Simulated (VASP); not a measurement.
Crystal: InP.

```
In P
1.0
     0.00000    2.76883    2.76883
     2.76883    0.00000    2.76883
     2.76883    2.76883    0.00000
In P
1 1
Cartesian
  0.0000 0.0000 0.0000
  2.7688 2.7688 2.7688
```

Measurements of this composition are mostly on another form, of space group No. 216.

```yaml
Program: VASP 6.6.1
Task: single point
Functional: PBE
Potentials_or_basis: VASP PAW PBE potentials, release 64 (In_d, P)
Cutoff: 520 eV
k_mesh: 8 × 8 × 8
Occupations: fermi-dirac, width 0.05 eV
Spin: no spin polarisation
```

On this cell: pressure -0.1 GPa; largest force zero by symmetry; band gap on the k mesh none (metal or under the smearing width).

The same run follows on a disturbed copy (atoms moved at random, drawn with an rms of 0.05 Å):

```
In P
1.0
     0.00000    2.76883    2.76883
     2.76883    0.00000    2.76883
     2.76883    2.76883    0.00000
In P
1 1
Direct
  0.98367 0.00357 0.00587
  0.51503 0.50159 0.48772
```

Problem. What changes?

Solution. The energy (extrapolated to zero smearing) moves by +4.9 meV/atom; pressure 0.2 GPa; largest force 0.195 eV/Å; band gap on the k mesh none (metal or under the smearing width).

Forces in eV/Å, atoms in the order of the input:
```
In  -0.101  0.064  0.154
P    0.101 -0.064 -0.154
```

Stress tensor (GPa, compression positive):
```
 0.14  0.02  0.04
 0.02 -0.09 -0.02
 0.04 -0.02  0.61
```

Run times: of two timed runs behind this (PBE single point; inputs of 2 atoms), the shorter needed 12 s of wall time and the longer 92 s, on one MPI rank of Intel Xeon 6975P-C (Granite Rapids). Launch command: `mpirun -np 1 vasp_std > vasp.out`. The hosts were shared with other jobs.
